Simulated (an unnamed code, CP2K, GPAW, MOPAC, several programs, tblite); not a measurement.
## Many methods on one cell: RbOH (Cmc2_1)

RbOH (Cmc2_1) from a database of computed structures, relaxed with r2SCAN in the unnamed code, was computed with several methods. It is orthorhombic, Cmc2_1 (No. 36); conventional cell a = 4.119 Å, b = 10.837 Å, c = 4.220 Å, 15.70 Å³ an atom. Rb is surrounded by 4 H at 2.81–2.84 Å and 7 O at 2.84–3.31 Å; H is surrounded by 1 O at 0.97 Å and 4 Rb at 2.81–2.84 Å; O is surrounded by 1 H at 0.97 Å and 7 Rb at 2.84–3.31 Å. The values are computed, spin-unpolarised, and not measurements.

```cif
data_structure
_symmetry_space_group_name_H-M 'Cmc2_1'
_symmetry_Int_Tables_number 36
_cell_length_a 4.1193
_cell_length_b 10.8372
_cell_length_c 4.2199
_cell_angle_alpha 90.000
_cell_angle_beta 90.000
_cell_angle_gamma 90.000
_cell_volume 188.38
loop_
_atom_site_label
_atom_site_type_symbol
_atom_site_symmetry_multiplicity
_atom_site_Wyckoff_symbol
_atom_site_fract_x
_atom_site_fract_y
_atom_site_fract_z
_atom_site_occupancy
Rb1 Rb 4 a 0.50000 0.63794 0.23705 1
H1 H 4 a 0.50000 0.96565 0.10461 1
O1 O 4 a 0.50000 0.89958 0.26031 1
```

Gaps and times are for a single point on this cell; volume and bulk modulus come from each method's own relaxation or energy curve at fixed shape, which is too stiff where a cell has free coordinates or axes. Times are rough, from shared hosts (Arm Neoverse V2), and each method has its own mesh and cell size. A double dagger marks a value from a curve with shape and coordinates held. GFN1-xTB (tblite): levels, charges or heat of formation failed a check of plausibility, so no values are given. PM6 (MOPAC), PM7 (MOPAC), GFN1-xTB (tblite) treat a cluster of cells at its zone centre, which samples few k points: where these miss a band edge, the gap comes out too large for that reason alone. Gaps from k meshes are read at a limited set of points (mesh, symmetry points, PBE's band edges), so each method's own least gap may be somewhat smaller. xTB and the PM methods were fitted mostly to molecules, and can miss a solid's gap by electronvolts. Minimal bases can be far off for gaps. GLLB-SC's gap includes the derivative discontinuity. d marks a direct gap, i an indirect one (no mark: not told apart), a dash a value that wasn't computed or didn't pass its checks.

```json
{"method": "PM6 (MOPAC)", "kind": "semi-empirical", "gap (eV)": "10.83", "own volume (Å³/atom)": "–", "bulk modulus (GPa)": "–", "atoms computed": "72", "processor time": "–"}
{"method": "light PBE (260 eV, its own mesh)", "kind": "light plane-wave", "gap (eV)": "3.64 i", "own volume (Å³/atom)": "–", "bulk modulus (GPa)": "–", "atoms computed": "6", "processor time": "1.9 s"}
{"method": "GFN1-xTB (tblite)", "kind": "tight binding", "gap (eV)": "–", "own volume (Å³/atom)": "–", "bulk modulus (GPa)": "–", "atoms computed": "72", "processor time": "–"}
{"method": "PM7 (MOPAC)", "kind": "semi-empirical", "gap (eV)": "2.69", "own volume (Å³/atom)": "–", "bulk modulus (GPa)": "–", "atoms computed": "72", "processor time": "–"}
{"method": "PBE", "kind": "semilocal", "gap (eV)": "3.71 d", "own volume (Å³/atom)": "16.72", "bulk modulus (GPa)": "38‡", "atoms computed": "6", "processor time": "20 s"}
{"method": "PBE/SZV (CP2K)", "kind": "small basis", "gap (eV)": "1.88 d", "own volume (Å³/atom)": "–", "bulk modulus (GPa)": "–", "atoms computed": "6", "processor time": "–"}
{"method": "GLLB-SC (GPAW)", "kind": "model potential", "gap (eV)": "7.89", "own volume (Å³/atom)": "–", "bulk modulus (GPa)": "–", "atoms computed": "6", "processor time": "–"}
{"method": "r2SCAN", "kind": "semilocal", "gap (eV)": "4.33 d", "own volume (Å³/atom)": "15.70", "bulk modulus (GPa)": "46‡", "atoms computed": "6", "processor time": "45 s"}
{"method": "PBE/DZVP (CP2K)", "kind": "small basis", "gap (eV)": "3.61 d", "own volume (Å³/atom)": "16.52‡", "bulk modulus (GPa)": "41‡", "atoms computed": "6", "processor time": "–"}
```

Against r2SCAN (4.33 eV) the nearest gap at the points sampled is that of PBE (-0.62 eV) and the farthest that of PM6 (MOPAC) (+6.50 eV). r2SCAN is only a yardstick of convenience: semilocal gaps usually lie below measured ones, which GLLB-SC and hybrids aim to mend.

Volumes against r2SCAN's: PBE +6.5 %.

Runs without a result: GFN2-xTB (tblite) (single point).

Spin-orbit coupling is left out.
